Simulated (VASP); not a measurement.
## CdIn under changes of volume

One of the cells (25.137 Å³/atom); the others are scaled copies at fixed shape and fractional positions:

```xyz
2
Lattice="3.1609 0.0000 0.0000 -1.5805 2.7374 0.0000 0.0000 0.0000 5.8101" Properties=species:S:1:pos:R:3 pbc="T T T"
In    1.5805    0.9125    0.0000
Cd    0.0000    0.0000    2.9050
```

The cell comes from a database or a generator and needn't be the stable form of this composition.

| Item | Value |
| --- | --- |
| Program | VASP 6.6.1 |
| Functional | PBE |
| Potentials or basis | VASP PAW PBE potentials, release 64 (In_d, Cd) |
| Cutoff | 520 eV |
| k mesh | 10 × 10 × 5 |
| Occupations | fermi-dirac, width 0.05 eV |
| Spin | no spin polarisation |

```csv
volume (Å³/atom),energy over the lowest point (meV/atom),pressure (GPa)
23.165,42.37,5.3
23.658,?,?
24.151,16.71,3.0
25.137,3.44,1.3
25.629,0.63,0.5
26.122,0.00,-0.1
```

Question: What does the run at 23.658 Å³/atom give?

Answer: Energy over the lowest point 27.82 meV/atom; pressure 4.1 GPa.

Worked out: A Birch-Murnaghan fit of order 3 (a polynomial in V^(-2/3)) to the other rows has its minimum at 26.03 Å³/atom with B0 = V·E''(V) = 34 GPa and B' = 5.1 at fixed shape and positions, which overstates the stiffness. It gives 27.81 meV/atom at 23.658 Å³/atom, against the run's 27.82, and -dE/dV = 4.1 GPa, against 4.1.

Energies are extrapolated to zero smearing.

Run times: 6 timed runs behind this (PBE equation of state; inputs of 2 atoms) needed 18 to 24 s of wall time each (median 20 s), on one MPI rank of AMD EPYC 9R45 (Zen 5). Launch command: `mpirun -np 1 vasp_std > vasp.out`. The hosts were shared with other jobs, which can slow a run.
